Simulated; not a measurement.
Input and command of a plane-wave DFT calculation:

```yaml
crystal:
  lattice:
    - [3.742546173, 0.0, 0.0]
    - [0.0, 3.742546173, 0.0]
    - [0.0, 0.0, 3.742546173]
  atoms:
    - { symbol: Ti, position: [0.0, 0.0, 0.0] }
    - { symbol: Zn, position: [0.0, 0.5, 0.5] }
    - { symbol: Zn, position: [0.5, 0.0, 0.5] }
    - { symbol: Zn, position: [0.5, 0.5, 0.0] }
basis:
  ecutwfc: 420
kpoints:
  mp_grid: { grid: [10, 10, 10] }
hamiltonian:
  xc: pbesol
scf:
  occupations: { method: gaussian, width: 0.1 }
output:
  forces: true
  stress: true
  eigenvalues: true
  write_density: true
  write_potential: true
  elf: true
  volumetric_format: npy
relax:
  adjacent_minimum: "off"
  f_tol: 0.008
  max_steps: 50
  cell: { stress_tol: 0.08, p_target: 12.0 }
```

```bash
dft run input.yaml --threads 1 --pin off --max-ram 2560MiB --backend cpu --events-out ev --progress --plain --runs-dir out
```

Processor: Intel(R) Xeon(R) Platinum 8488C (Sapphire Rapids), 1 thread, on a host shared with other jobs.

Estimate time, memory and problem size.

About 12 s on 1 thread of Intel(R) Xeon(R) Platinum 8488C (Sapphire Rapids), on a shared host, peak memory 0.46 GiB. It solves 29 bands at 56 k points (the mesh reduced by symmetry) with about 1021 plane waves (on the last cell), in 19 SCF iterations over 3 ionic steps.
